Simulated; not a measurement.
## Random displacements in SiO2

Computed with DFT r2SCAN, scalar-relativistic, plane waves, PAW. Cutoff 500 eV, Γ-centred 6×6×4 k-points, Gaussian smearing of 0.05 eV. No spin polarisation. Energies are free energies at this smearing, counted from the undisturbed cell; pressure is positive in compression.

Zero of the scan (relaxed at this level):

```yaml
crystal:
  lattice:
    - [4.26245, -2.46090, 0.00000]
    - [4.26245, 2.46090, 0.00000]
    - [0.00000, 0.00000, 5.41684]
  atoms:
    - { symbol: Si, position: [0.46900, 0.00010, 0.16667] }
    - { symbol: Si, position: [0.53079, 0.46921, 0.50000] }
    - { symbol: Si, position: [0.99990, 0.53100, 0.83333] }
    - { symbol: O, position: [0.26869, 0.58688, 0.71525] }
    - { symbol: O, position: [0.85548, 0.41331, 0.61808] }
    - { symbol: O, position: [0.58669, 0.14452, 0.38192] }
    - { symbol: O, position: [0.14433, 0.26894, 0.04860] }
    - { symbol: O, position: [0.41312, 0.73131, 0.28475] }
    - { symbol: O, position: [0.73106, 0.85567, 0.95140] }
```

The atoms are displaced (Å, in the unstrained cell):

| atom | ux | uy | uz |
| --- | --- | --- | --- |
| Si1 | 0.048 | 0.098 | 0.043 |
| Si2 | 0.005 | -0.112 | 0.066 |
| Si3 | -0.046 | -0.027 | -0.033 |
| O4 | 0.046 | 0.030 | 0.017 |
| O5 | 0.060 | 0.061 | 0.074 |
| O6 | -0.028 | 0.000 | -0.077 |
| O7 | -0.059 | 0.022 | -0.056 |
| O8 | -0.042 | 0.013 | -0.009 |
| O9 | 0.017 | -0.086 | -0.026 |

Strain (Voigt, engineering shear): (-0.0033, 0.0034, 0.0062, 0.0193, 0.0010, -0.0093).

Problem. What are the energy change, the stress and the forces?

Solution. ΔE = 219.4 meV/atom; stress (xx, yy, zz, yz, xz, xy; compression positive) (7.89, -4.52, 8.02, -7.16, 17.74, -0.79) GPa; gap on the mesh 5.82 eV.
| atom | Fx (eV/Å) | Fy | Fz |
| --- | --- | --- | --- |
| Si1 | -5.96 | -4.11 | -6.03 |
| Si2 | -1.00 | 4.70 | -1.88 |
| Si3 | 6.54 | 0.88 | 3.79 |
| O4 | -0.72 | -1.80 | -0.98 |
| O5 | -4.25 | -0.84 | -5.05 |
| O6 | 5.01 | 0.36 | 5.15 |
| O7 | -0.34 | -1.91 | 1.68 |
| O8 | 1.07 | -0.79 | 1.02 |
| O9 | -0.34 | 3.52 | 2.30 |

Cost: 1 run of about 1.1 core-minutes, on Arm Neoverse V2 (shared hosts).